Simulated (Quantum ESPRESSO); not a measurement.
# ZrO2 (Fm-3m) in Quantum ESPRESSO: further runs, part 3 of 3

Quantum ESPRESSO 7.5. Earlier steps stand in the parts before.

## Step 5: Phonons, PBE

The input, pw.in:

```
&CONTROL
  calculation = 'scf'
  prefix = 'pwscf'
  outdir = './tmp'
  pseudo_dir = './pseudo'
  tprnfor = .true.
  tstress = .true.
  disk_io = 'low'
/
&SYSTEM
  ibrav = 0
  nat = 3
  ntyp = 2
  ecutwfc = 55
  ecutrho = 440
  nbnd = 19
  occupations = 'smearing'
  smearing = 'fd'
  degauss = 0.00367493
/
&ELECTRONS
  conv_thr = 6d-10
  electron_maxstep = 120
  mixing_beta = 0.5
/
ATOMIC_SPECIES
Zr    91.2240 Zr_pbe_v1.uspp.F.UPF
O     15.9990 O.pbe-n-kjpaw_psl.0.1.UPF
CELL_PARAMETERS angstrom
   0.0000000000    2.5450727058    2.5450727058
   2.5450727058    0.0000000000    2.5450727058
   2.5450727058    2.5450727058    0.0000000000
ATOMIC_POSITIONS crystal
Zr     0.0000000000    0.0000000000    0.0000000000
O      0.7500000000    0.7500000000    0.7500000000
O      0.2500000000    0.2500000000    0.2500000000
K_POINTS automatic
6 6 6 1 1 1
```

The input, relax.in:

```
&CONTROL
  calculation = 'vc-relax'
  prefix = 'pwscf'
  outdir = './tmp'
  pseudo_dir = './pseudo'
  tprnfor = .true.
  tstress = .true.
  disk_io = 'low'
  nstep = 40
  forc_conv_thr = 0.0001
  etot_conv_thr = 1d-06
/
&SYSTEM
  ibrav = 0
  nat = 3
  ntyp = 2
  ecutwfc = 55
  ecutrho = 440
  nbnd = 19
  occupations = 'smearing'
  smearing = 'fd'
  degauss = 0.00367493
/
&ELECTRONS
  conv_thr = 6d-10
  electron_maxstep = 120
  mixing_beta = 0.5
/
&IONS
  ion_dynamics = 'bfgs'
/
&CELL
  cell_dynamics = 'bfgs'
  press = 0
  press_conv_thr = 0.2
/
ATOMIC_SPECIES
Zr    91.2240 Zr_pbe_v1.uspp.F.UPF
O     15.9990 O.pbe-n-kjpaw_psl.0.1.UPF
CELL_PARAMETERS angstrom
   0.0000000000    2.5450727058    2.5450727058
   2.5450727058    0.0000000000    2.5450727058
   2.5450727058    2.5450727058    0.0000000000
ATOMIC_POSITIONS crystal
Zr     0.0000000000    0.0000000000    0.0000000000
O      0.7500000000    0.7500000000    0.7500000000
O      0.2500000000    0.2500000000    0.2500000000
K_POINTS automatic
6 6 6 1 1 1
```

The input, scf2.in:

```
&CONTROL
  calculation = 'scf'
  prefix = 'pwscf'
  outdir = './tmp'
  pseudo_dir = './pseudo'
  tprnfor = .true.
  tstress = .true.
  disk_io = 'low'
/
&SYSTEM
  ibrav = 0
  nat = 3
  ntyp = 2
  ecutwfc = 55
  ecutrho = 440
  nbnd = 19
  occupations = 'fixed'
/
&ELECTRONS
  conv_thr = 1d-13
  electron_maxstep = 120
  mixing_beta = 0.5
  startingpot = 'file'
  startingwfc = 'file'
/
ATOMIC_SPECIES
Zr    91.2240 Zr_pbe_v1.uspp.F.UPF
O     15.9990 O.pbe-n-kjpaw_psl.0.1.UPF
CELL_PARAMETERS angstrom
   0.0000000000    2.5563570295    2.5563570295
   2.5563570295    0.0000000000    2.5563570295
   2.5563570295    2.5563570295    0.0000000000
ATOMIC_POSITIONS crystal
Zr     0.0000000000    0.0000000000    0.0000000000
O      0.7500000000    0.7500000000    0.7500000000
O      0.2500000000    0.2500000000    0.2500000000
K_POINTS automatic
6 6 6 1 1 1
```

The input, ph.in:

```
phonons of ZrO2
&INPUTPH
  prefix = 'pwscf'
  outdir = './tmp'
  tr2_ph = 1d-16
  fildyn = 'dyn'
  niter_ph = 60
  alpha_mix(1) = 0.7
  epsil = .true.
/
0.0000000000 0.0000000000 0.0000000000
```

The input, dynmat.in:

```
&INPUT
  fildyn = 'dyn'
  asr = 'crystal'
  lperm = .true.
  filout = 'dynmat.disp'
  fileig = 'dynmat.eig'
/
```

The input, dynmat_lo.in:

```
&INPUT
  fildyn = 'dyn'
  asr = 'crystal'
  filout = 'dynmat_lo.disp'
  fileig = 'dynmat_lo.eig'
  q(1) = 0
  q(2) = 0
  q(3) = 1
/
```

Potentials or basis: SSSP 1.3 efficiency PBE.

Started as:

```sh
OMP_NUM_THREADS=1 pw.x -in pw.in > pw.out
OMP_NUM_THREADS=1 pw.x -in relax.in > relax.out
OMP_NUM_THREADS=1 pw.x -in scf2.in > scf2.out
OMP_NUM_THREADS=1 ph.x -in ph.in > ph.out
OMP_NUM_THREADS=1 dynmat.x -in dynmat.in > dynmat.out
OMP_NUM_THREADS=1 dynmat.x -in dynmat_lo.in > dynmat_lo.out
```

pw.out:

```text
This program is part of the open-source Quantum ESPRESSO suite
     for quantum simulation of materials; please cite
         "P. Giannozzi et al., J. Phys.:Condens. Matter 21 395502 (2009);
         "P. Giannozzi et al., J. Phys.:Condens. Matter 29 465901 (2017);
         "P. Giannozzi et al., J. Chem. Phys. 152 154105 (2020);
     in publications or presentations arising from this work. More details at

     file O.pbe-n-kjpaw_psl.0.1.UPF: wavefunction(s)  2P renormalized
     Message from routine setup:
     using ibrav=0 with symmetry is DISCOURAGED, use correct ibrav instead

     G-vector sticks info
     --------------------
     sticks:   dense  smooth     PW     G-vecs:    dense   smooth      PW
     Sum        1393     703    211                34621    12195    2109

     Using Slab Decomposition

     bravais-lattice index     =            0
     lattice parameter (alat)  =       6.8016  a.u.
     unit-cell volume          =     222.4985 (a.u.)^3
     number of atoms/cell      =            3
     number of atomic types    =            2
     number of electrons       =        24.00
     number of Kohn-Sham states=           19
     kinetic-energy cutoff     =      55.0000  Ry
     charge density cutoff     =     440.0000  Ry
     scf convergence threshold =      6.0E-10
     mixing beta               =       0.5000
     number of iterations used =            8  plain     mixing
     Exchange-correlation= SLA  PW   PBX  PBC
                           (   1   4   3   4   0   0   0)

     celldm(1)=   6.801647  celldm(2)=   0.000000  celldm(3)=   0.000000
     celldm(4)=   0.000000  celldm(5)=   0.000000  celldm(6)=   0.000000

     crystal axes: (cart. coord. in units of alat)
               a(1) = (   0.000000   0.707107   0.707107 )
               a(2) = (   0.707107   0.000000   0.707107 )
               a(3) = (   0.707107   0.707107   0.000000 )

     reciprocal axes: (cart. coord. in units 2 pi/alat)
               b(1) = ( -0.707107  0.707107  0.707107 )
               b(2) = (  0.707107 -0.707107  0.707107 )
               b(3) = (  0.707107  0.707107 -0.707107 )

     PseudoPot. # 1 for Zr read from file:
     Zr_pbe_v1.uspp.F.UPF
     Pseudo is Ultrasoft + core correction, Zval = 12.0
     Generated by new atomic code, or converted to UPF format
     Using radial grid of  887 points,  6 beta functions with:
                l(1) =   0
                l(2) =   0
                l(3) =   1
                l(4) =   1
                l(5) =   2
                l(6) =   2
     Q(r) pseudized with  6 coefficients,  rinner =    1.200   1.200   1.200
                                                       1.200   1.200

     PseudoPot. # 2 for O  read from file:
     O.pbe-n-kjpaw_psl.0.1.UPF
     Pseudo is Projector augmented-wave + core cor, Zval =  6.0
     Generated using "atomic" code by A. Dal Corso  v.5.0.99 svn rev. 10869
     Shape of augmentation charge: BESSEL
     Using radial grid of 1095 points,  4 beta functions with:
                l(1) =   0
                l(2) =   0
                l(3) =   1
                l(4) =   1
     Q(r) pseudized with 0 coefficients

     atomic species   valence    mass     pseudopotential
     Zr               12.00    91.22400     Zr( 1.00)
     O                 6.00    15.99900     O ( 1.00)

     48 Sym. Ops., with inversion, found

   Cartesian axes

     site n.     atom                  positions (alat units)
         1        Zr     tau(   1) = (   0.0000000   0.0000000   0.0000000  )
         2        O      tau(   2) = (   1.0606602   1.0606602   1.0606602  )
         3        O      tau(   3) = (   0.3535534   0.3535534   0.3535534  )

     number of k points=    28  Fermi-Dirac smearing, width (Ry)=  0.0037
                       cart. coord. in units 2pi/alat
        k(    1) = (   0.0589256   0.0589256   0.0589256), wk =   0.0185185
        k(    2) = (   0.1767767   0.1767767  -0.0589256), wk =   0.0555556
        k(    3) = (   0.2946278   0.2946278  -0.1767767), wk =   0.0555556
        k(    4) = (  -0.2946278  -0.2946278   0.4124790), wk =   0.0555556
        k(    5) = (  -0.1767767  -0.1767767   0.2946278), wk =   0.0555556
        k(    6) = (  -0.0589256  -0.0589256   0.1767767), wk =   0.0555556
[... 20 lines left out ...]
        k(   27) = (   0.2946278   0.2946278   0.2946278), wk =   0.0185185
        k(   28) = (  -0.2946278  -0.2946278   0.8838835), wk =   0.0555556

     Dense  grid:    34621 G-vectors     FFT dimensions: (  45,  45,  45)

     Smooth grid:    12195 G-vectors     FFT dimensions: (  36,  36,  36)

     Check: negative core charge=   -0.000002

     Initial potential from superposition of free atoms

     starting charge      23.9978, renormalised to      24.0000

     negative rho (up, down):  5.990E-02 0.000E+00
     Starting wfcs are   21 randomized atomic wfcs

     Self-consistent Calculation

     iteration #  1     ecut=    55.00 Ry     beta= 0.50
     Davidson diagonalization with overlap
     ethr =  1.00E-02,  avg # of iterations =  3.2

     negative rho (up, down):  6.225E-02 0.000E+00
[... 85 lines left out ...]
     iteration # 11     ecut=    55.00 Ry     beta= 0.50
     Davidson diagonalization with overlap
     ethr =  4.72E-12,  avg # of iterations =  2.0

     negative rho (up, down):  6.500E-02 0.000E+00

     End of self-consistent calculation

          k = 0.0589 0.0589 0.0589 (  1495 PWs)   bands (ev):

   -35.8321 -13.7068 -13.6601 -13.6601  -5.8358  -3.4503   7.1027   7.1027
     7.2262  11.5551  11.5950  11.5950  15.7585  15.7585  19.0830  21.3549
    21.5179  21.5179  26.4868

          k = 0.1768 0.1768-0.0589 (  1524 PWs)   bands (ev):

   -35.8177 -13.9149 -13.7088 -13.6745  -5.3890  -3.7453   7.3567   7.4758
     8.1431  10.6180  10.8084  11.6731  16.0418  16.3662  19.4522  20.6435
    21.2402  21.2507  26.0184

          k = 0.2946 0.2946-0.1768 (  1529 PWs)   bands (ev):

   -35.7953 -14.2172 -13.7552 -13.7106  -4.9233  -3.8943   7.7611   8.0403
     9.4942   9.7737  10.3313  11.1883  16.2174  16.5687  18.5172  20.3780
    20.7711  21.9737  25.7652

          k =-0.2946-0.2946 0.4125 (  1525 PWs)   bands (ev):
[... 19 lines left out ...]
   -35.8110 -13.9773 -13.7230 -13.7199  -5.1539  -3.8979   7.5658   7.5698
     8.6968   9.2531  11.6246  11.6556  16.1098  16.4439  19.8055  20.4746
    20.7134  21.0765  26.3667

          k = 0.4125 0.1768-0.0589 (  1535 PWs)   bands (ev):

   -35.7926 -14.1652 -13.8253 -13.7495  -4.6219  -4.1470   7.7228   8.1846
     8.4748  10.0600  10.9194  11.5397  16.3198  16.6480  19.0821  19.7014
    20.3084  22.3807  26.5347

          k =-0.1768-0.4125 0.5303 (  1533 PWs)   bands (ev):
[... 7 lines left out ...]
   -35.7876 -14.1783 -13.9103 -13.7381  -4.5742  -4.0994   7.6185   8.5205
     8.8038  10.0935  10.3733  11.5574  16.1605  16.8550  18.8087  19.4382
    20.4067  22.8502  26.5555

          k = 0.0589-0.1768 0.2946 (  1528 PWs)   bands (ev):

   -35.8060 -14.0443 -13.7602 -13.7022  -5.0375  -3.9434   7.5462   7.7969
     8.9631   9.4792  10.8901  11.6790  16.1522  16.6087  19.2337  20.1592
    20.8788  21.7449  26.0640

          k = 0.5303 0.0589 0.0589 (  1539 PWs)   bands (ev):
[... 7 lines left out ...]
   -35.7742 -14.3006 -13.9270 -13.8195  -4.4498  -3.9612   6.7720   8.5893
     9.2129  10.4737  10.9179  12.0139  16.3378  16.9504  18.3103  19.1409
    19.6627  24.6507  26.9051

          k = 0.0589-0.4125 0.5303 (  1538 PWs)   bands (ev):

   -35.7770 -14.1731 -14.0538 -13.7826  -4.3857  -4.0735   7.3903   8.2836
     9.2837   9.8496  11.1604  11.5633  16.3309  16.9206  18.5607  19.0199
    19.9706  23.7625  27.3080

          k = 0.1768-0.2946 0.4125 (  1531 PWs)   bands (ev):

   -35.7876 -14.2604 -13.8207 -13.7370  -4.7697  -3.9090   7.7887   8.2471
     9.1109  10.1780  10.4172  11.1834  16.2483  16.5857  18.4449  20.0521
    20.4996  22.2950  26.2705

          k =-0.6482 0.0589 0.0589 (  1552 PWs)   bands (ev):

   -35.7742 -14.3637 -13.8505 -13.8222  -4.5436  -3.8801   6.4871   8.9686
     9.0351  10.7455  10.8524  12.0962  16.1461  16.9711  18.2302  19.4403
    19.5831  24.8024  26.7601

          k =-0.5303 0.1768-0.0589 (  1532 PWs)   bands (ev):

   -35.7809 -14.2544 -13.8880 -13.7937  -4.3854  -4.1668   7.2304   8.3496
     8.7596  10.7472  11.1893  11.2396  16.4257  16.7149  18.7922  19.3089
    19.8466  23.3579  27.0809

          k =-0.4125 0.0589 0.0589 (  1531 PWs)   bands (ev):

   -35.7954 -14.1493 -13.7766 -13.7634  -4.6387  -4.1847   7.8344   8.0141
     8.1776   9.9214  11.4943  11.5075  16.4206  16.4651  19.5566  19.9858
    20.0435  21.7688  26.8839

          k = 0.1768 0.1768 0.1768 (  1531 PWs)   bands (ev):
[... 37 lines left out ...]
   -35.7741 -14.1900 -14.0474 -13.8203  -4.2964  -4.1020   7.2887   7.9653
     9.5546  10.0673  10.9828  11.9249  16.5774  16.8653  18.4723  18.8049
    19.7323  24.3705  27.5784

          k =-0.7660 0.1768 0.1768 (  1534 PWs)   bands (ev):

   -35.7752 -14.2469 -13.9945 -13.7934  -4.4244  -4.0024   7.0069   8.6414
     9.0682  10.1773  11.0549  11.8213  16.3121  16.9632  18.4386  19.0308
    19.8343  24.2023  27.0882

          k = 0.2946 0.2946 0.2946 (  1525 PWs)   bands (ev):
[... 7 lines left out ...]
   -35.7839 -14.2726 -13.8656 -13.7425  -4.7182  -3.8900   7.7160   8.4401
     9.0034  10.2300  10.5021  11.1814  16.2424  16.6248  18.3893  19.8798
    20.4368  22.4397  26.5514

     the Fermi energy is    13.9886 ev

!    total energy              =    -182.93981355 Ry
     estimated scf accuracy    <          8.8E-12 Ry
     smearing contrib. (-TS)   =      -0.00000000 Ry
     internal energy E=F+TS    =    -182.93981355 Ry

     The total energy is F=E-TS. E is the sum of the following terms:
     one-electron contribution =     -22.90599787 Ry
     hartree contribution      =      26.98473672 Ry
     xc contribution           =     -32.87284969 Ry
     ewald contribution        =    -135.12331163 Ry
     one-center paw contrib.   =     -19.02239108 Ry

     convergence has been achieved in  11 iterations

     negative rho (up, down):  6.500E-02 0.000E+00

     Forces acting on atoms (cartesian axes, Ry/au):

     atom    1 type  1   force =     0.00000000   -0.00000000   -0.00000000
     atom    2 type  2   force =     0.00000000    0.00000000    0.00000000
     atom    3 type  2   force =    -0.00000000   -0.00000000   -0.00000000

     Total force =     0.000000     Total SCF correction =     0.000000

     Computing stress (Cartesian axis) and pressure

     negative rho (up, down):  6.500E-02 0.000E+00
          total   stress  (Ry/bohr**3)                   (kbar)     P=       32.04
   0.00021783  -0.00000000  -0.00000000           32.04       -0.00       -0.00
  -0.00000000   0.00021783   0.00000000           -0.00       32.04        0.00
  -0.00000000   0.00000000   0.00021783           -0.00        0.00       32.04

=------------------------------------------------------------------------------=
   JOB DONE.
=------------------------------------------------------------------------------=
```

Wall time 6.2 min (1 thread of Intel Xeon Platinum 8488C (Sapphire Rapids), shared host); peak memory 0.19 GiB.

What came out:

```yaml
Free_energy: -2489.0279 eV
Relaxed_volume: 11.14 Å³/atom
Relaxed_cell: a = 3.615 Å, b = 3.615 Å, c = 3.615 Å, α = 60.00°, β = 60.00°, γ = 60.00°
Space_group_after_relaxing_to_0.05_Å: Fm-3m (No. 225)
Pressure_after_relaxing: 0.0 GPa
Electronic_dielectric_tensor_diagonal: 5.81
Born_charges_mean_of_the_diagonal: Zr +5.75; O -2.88 e
Highest_phonon_frequency_at_Γ_LO-TO_splitting_left_out: 550 cm⁻¹
Static_dielectric_tensor_diagonal: 48.83
```

The path:
```
step  energy change (eV)  largest force (eV/Å)  pressure (GPa)  volume (Å³)
   1              0.0000                0.0000            3.20        32.97
   2             -0.0041                0.0000           -0.71        33.51
   3             -0.0044                0.0000           -0.01        33.41
   4             -0.0044                0.0000            0.00        33.41
```

Final structure:
```
CELL_PARAMETERS angstrom
0.00000 2.55636 2.55636
2.55636 0.00000 2.55636
2.55636 2.55636 0.00000
ATOMIC_POSITIONS crystal
Zr 0.00000 0.00000 0.00000
O 0.75000 0.75000 0.75000
O 0.25000 0.25000 0.25000
```

Phonon frequencies in cm⁻¹ (negative: imaginary):
| q point | frequencies |
| --- | --- |
| (0.000, 0.000, 0.000) | 5 5 5 219 219 219 550 550 550 |

Electronic dielectric tensor:
```
5.81 0.00 0.00
0.00 5.81 0.00
0.00 0.00 5.81
```

Born effective charge tensors (e):
atom 1, Zr
```
5.75 0.00 0.00
0.00 5.75 0.00
0.00 0.00 5.75
```
atom 2, O
```
-2.88  0.00  0.00
 0.00 -2.88  0.00
 0.00  0.00 -2.88
```
atom 3, O
```
-2.88  0.00  0.00
 0.00 -2.88  0.00
 0.00  0.00 -2.88
```

Optical modes at Γ, degenerate ones joined, polar ones without the macroscopic field:
```tsv
cm⁻¹	components	symmetry	active in	IR intensity, summed ((D/Å)²/amu)
219	3	T1u	IR	96.66
550	3	T2g	Raman	0.00
```

Zone-centre frequencies without and with the macroscopic field along z (cm⁻¹):
```tsv
	optical modes in rising order
without	219 219 219 550 550 550
with the field	219 219 550 550 550 634
```

Static dielectric tensor, electrons and zone-centre modes:
```
48.83  0.00  0.00
 0.00 48.83  0.00
 0.00  0.00 48.83
```

## Step 6: The runs side by side

```csv
task,level,potentials or basis,spin,cell,cutoff (eV),pressure (GPa)
dielectric tensor,PBE,PseudoDojo 0.4 FR PBE standard,"SOC, no magnetisation",as given,1143,3.4
dielectric tensor,PBE,PseudoDojo 0.4.1 SR PBE standard,off,as given,1143,3.2
phonons,PBEsol,GBRV 1.5 PBEsol,off,relaxed,612,0.0
phonons,PBE,SSSP 1.3 efficiency PBE,off,relaxed,748,0.0
```

Alike in all rows: k mesh 6 × 6 × 6, shifted; smearing fermi-dirac 0.05 eV.

Caveats: the cell is more than 3 GPa from zero pressure, which shifts response properties (some runs).

Absolute energies hang on the potentials; compare differences alone.
